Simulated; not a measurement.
Trial structures of MgI2

MgI2 was placed in 9 structures, taken from a database of computed structures, borrowed from other compounds or built from prototypes, and relaxed with PBEsol and then r2SCAN+rVV10, symmetry kept. Energies are static, from a final single point; gaps are the least over its mesh and special points. Computed values for non-magnetic cells; some structures come from databases, others from prototypes and may be hypothetical.

| start | ends in | volume (Å³/atom) | energy, r2SCAN+rVV10 (meV/atom) | gap, r2SCAN+rVV10 (eV) | shaken (PBEsol) |
| --- | --- | --- | --- | --- | --- |
| CdI2 type | P-3m1 | 34.34 | 0 | 4.11 | returns (6 atoms) |
| TiO2 type (No. 15) | I4_1/amd | 34.80 | 90 | 3.14 | returns (12 atoms) |
| MgF2 type (No. 58) | Pnnm | 33.74 | 63 | 3.33 | returns (12 atoms) |
| fluorite | Fm-3m | 34.64 | 483 | 1.34 | falls 414 meV |
| SiO2 type (No. 122) | I-42d | 40.10 | 72 | 4.24 | returns (12 atoms) |
| CaF2 type (No. 225) | Fm-3m | 34.64 | 483 | 1.34 | falls 343 meV |
| database cell P-3m1 (3 atoms) | P-3m1 | 34.30 | 0 | 4.11 | returns (12 atoms) |
| 2H-MoS2 type | P6_3/mmc | 34.50 | 177 | 3.07 | falls 155 meV |
| anatase | I4_1/amd | 34.80 | 90 | 3.14 | returns (6 atoms) |

Energies count from the lowest cell; the last column tells what a randomly displaced small cell does when relaxed without symmetry, which tests only the distortions that fit it.

Of the symmetric cells the lowest is the one started from database cell P-3m1 (3 atoms), which ends in P-3m1 (No. 164), 63 meV an atom below the next (MgF2 type (No. 58)). With PBEsol some shaken cells land within 15 meV an atom of the lowest symmetric one. Other structures, not tried here, could lie lower.

The start from CdI2 type relaxes into the same structure as database cell P-3m1 (3 atoms). The start from anatase relaxes into the same structure as TiO2 type (No. 15). The start from fluorite relaxes into the same structure as CaF2 type (No. 225). The falls are PBEsol's, in meV an atom on the shaken cell's own mesh; a cell that falls isn't a minimum, and its place in the table may change once it distorts.

The cells in order of energy (the first three):
- database cell P-3m1 (3 atoms): P-3m1, 34.30 Å³ an atom. Mg has 6 I at 2.92 Å; I has 3 Mg at 2.92 Å.
- MgF2 type (No. 58): Pnnm, 33.74 Å³ an atom. Mg is surrounded by 6 I at 2.88–3.01 Å; I is surrounded by 3 Mg at 2.88–3.01 Å.
- SiO2 type (No. 122): I-42d, 40.10 Å³ an atom. Mg has 4 I at 2.74 Å; I has 2 Mg at 2.74 Å.

The lowest symmetric cell:
```xyz
3
Lattice="4.1527 0.0000 0.0000 -2.0763 3.5963 0.0000 0.0000 0.0000 6.8912" Properties=species:S:1:pos:R:3 pbc="T T T"
Mg    0.0000    0.0000    0.0000
I     0.0000    2.3975    1.6702
I     2.0763    1.1988    5.2210
```

No spin-orbit coupling is included; it can move band edges with weight on the heavy atoms by tenths of an eV.

Wall time of the runs: r2SCAN+rVV10 single point (9 runs, 3 to 6 atoms), 6.5 s to 2.4 min each on 2 threads; PBEsol relaxation (18 runs, 3 to 12 atoms), 3.9 s to 8.7 min each on 2 threads, plus one NVIDIA H100 GPU for 5 of the runs; r2SCAN+rVV10 relaxation (9 runs, 3 to 6 atoms), 15 s to 4.9 min each on 2 threads. They ran on 2 threads of various AMD EPYC, Arm Neoverse and Intel Xeon processors, plus one NVIDIA H100 GPU for 5 of the runs. Launch command of the longest: `dft run input.yaml --threads 2 --pin off --max-ram 2211MiB --backend cpu --events-out ev --progress --plain --runs-dir out`. Each time covers all that its run computed. The hosts were shared, and the program was a development build.
